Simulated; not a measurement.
**ScC under changes of volume**

One of the cells (12.860 Å³/atom); the others are scaled copies at fixed shape and fractional positions:

```
CELL_PARAMETERS angstrom
-0.00005 2.34211 2.35552
2.35172 0.03567 2.31980
2.38589 2.34056 0.00149
ATOMIC_POSITIONS crystal
Sc 0.00000 0.00000 0.00000
C 0.50000 0.50000 0.50000
```

The cell comes from a database or a generator and needn't be the stable form of this composition.

| Property | Result |
| --- | --- |
| Program | unnamed code |
| Functional | BLYP |
| Potentials or basis | all-electron LAPW, scalar-relativistic |
| Cutoff | 267 eV (chosen from the basis error) |
| Basis error allowed | 0.001 eV/atom |
| k mesh | 10 × 10 × 10 |
| Occupations | gaussian, width 0.05 eV |
| Spin | no spin polarisation |

| volume (Å³/atom) | energy over the lowest point (meV/atom) | pressure (GPa) |
| --- | --- | --- |
| 12.089 | ? | ? |
| 12.346 | 29.00 | 11.3 |
| 12.603 | 13.82 | 7.6 |
| 12.860 | 4.33 | 4.3 |
| 13.117 | 0.00 | 1.2 |
| 13.375 | 0.34 | -1.6 |
| 13.632 | 4.92 | -4.1 |

Q: What does the run at 12.089 Å³/atom give?

A: Energy over the lowest point 50.45 meV/atom; pressure 15.5 GPa.

Worked out: A Birch-Murnaghan fit of order 3 (a polynomial in V^(-2/3)) to the other rows has its minimum at 13.23 Å³/atom with B0 = V·E''(V) = 144 GPa and B' = 4.1 at fixed shape and positions, which overstates the stiffness. It gives 50.48 meV/atom at 12.089 Å³/atom, against the run's 50.45, and -dE/dV = 15.5 GPa, against 15.5.

Energies are extrapolated to zero smearing.

Cost: 7 timed runs behind this (BLYP single point; inputs of 2 atoms) took 47 to 57 s of wall time each (median 54 s), on one thread of Intel Xeon at 2.7 GHz. Launch command: `dft run input.yaml --threads 1 --pin off --max-ram 3072MiB --backend cpu --events-out ev --progress --plain --runs-dir out`. The hosts were shared, and the program was a development build.
